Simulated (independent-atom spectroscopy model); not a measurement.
## Ni₂SbTe₂: photoelectron survey

Material: Ni₂SbTe₂, density 7.96 g/cm³ (from a cell in the Crystallography Open Database). Peak areas are calculated for a homogeneous solid (computed cross sections, dipole angular factors, TPP-2M paths, tabulated binding energies of the elements, no chemical shifts). The TPP-2M gap parameter is set to 0, which shortens the paths if the solid is an insulator. Listed are full shells bound by more than 14 eV, with kinetic energy above 150 eV and area above 1 % of the strongest (a doublet is listed only if both partners pass the cuts on binding and kinetic energy, and then whole if its stronger partner passes 1 %); Auger lines and the 2s levels of N, O and F are left out, and shallow levels are bands in real solids.

Conditions: photon energy 1486.7 eV, 54.7° between source and analyser.

| binding energy (eV) | assignment | relative intensity |
| --- | --- | --- |
| 32.1 | Sb 4d5/2 | 7.4 |
| 33.3 | Sb 4d3/2 | 5.1 |
| 40.4 | Te 4d5/2 | 16.9 |
| 41.9 | Te 4d3/2 | 11.8 |
| 66.2 | Ni 3p3/2 | 11.4 |
| 68.0 | Ni 3p1/2 | 5.9 |
| 95.6 | Sb 4p | 11.1 |
| 103.3 | Te 4p | 23.8 |
| 110.8 | Ni 3s | 6.8 |
| 153.2 | Sb 4s | 3.2 |
| 169.4 | Te 4s | 6.7 |
| 528.2 | Sb 3d5/2 | 47.0 |
| 537.5 | Sb 3d3/2 | 32.3 |
| 573.0 | Te 3d5/2 | 100.0 |
| 583.4 | Te 3d3/2 | 68.6 |
| 766.4 | Sb 3p3/2 | 23.5 |
| 812.7 | Sb 3p1/2 | 10.9 |
| 820.8 | Te 3p3/2 | 46.4 |
| 852.7 | Ni 2p3/2 | 61.3 |
| 870.0 | Ni 2p1/2 | 31.1 |
| 870.8 | Te 3p1/2 | 21.1 |
| 940.0 | Sb 3s | 6.7 |
| 1006.0 | Te 3s | 12.7 |
| 1008.6 | Ni 2s | 18.6 |
